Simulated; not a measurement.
# What moves the pressure of ZrIr?

```xyz
2
Lattice="3.3180 0.0000 0.0000 0.0000 3.3180 0.0000 0.0000 0.0000 3.3180" Properties=species:S:1:pos:R:3 pbc="T T T"
Zr    1.6590    1.6590    1.6590
Ir    0.0000    0.0000    0.0000
```

Atoms are numbered in the order listed.

The cell is COD entry 1523583, as deposited and not checked against the literature; nothing was relaxed.

Spin polarisation is left out, and whether a magnetic state lies lower isn't shown here.

These are results of DFT, PBE, all-electron LAPW, scalar-relativistic, not measurements.

Settings: a Γ-centred 10×10×10 k mesh, Fermi–Dirac smearing of 0.05 eV, basis error target 0.25 meV/atom, no spin polarisation.

Spin–orbit coupling is off unless a change turns it on.

In this reference run the pressure is -2.2 GPa (positive in compression). Each change below is made alone, on the same k mesh, with fractional coordinates held unless an atom is moved; x, y and z are the Cartesian axes.

(1) One change shifts the pressure by -4.2 GPa. Which?
A. volume scaled by 0.975
B. xy engineering shear strain of +1 %
C. x and y strained by +2 %, z held
D. atom 2 (Ir) moved by (0.0000, 0.0000, 0.2000) Å
E. volume scaled by 1.025

Answers

(1) E. The others give: atom 2 (Ir) moved by (0.0000, 0.0000, 0.2000) Å, +2.3 GPa; x and y strained by +2 %, z held, -6.5 GPa; volume scaled by 0.975, +4.8 GPa; xy engineering shear strain of +1 %, 0.0 GPa.

Run times: 6 timed runs behind this (inputs of 2 atoms) took 30 s to 2 min of wall time each (median 54 s), on one thread of Arm Neoverse V1 (where recorded). Launch command of the longest: `dft run input.yaml --threads 1 --pin off --max-ram 2048MiB --backend cpu --events-out ev --progress --plain --runs-dir out`. Some hosts were shared with other jobs. The program was a development build.
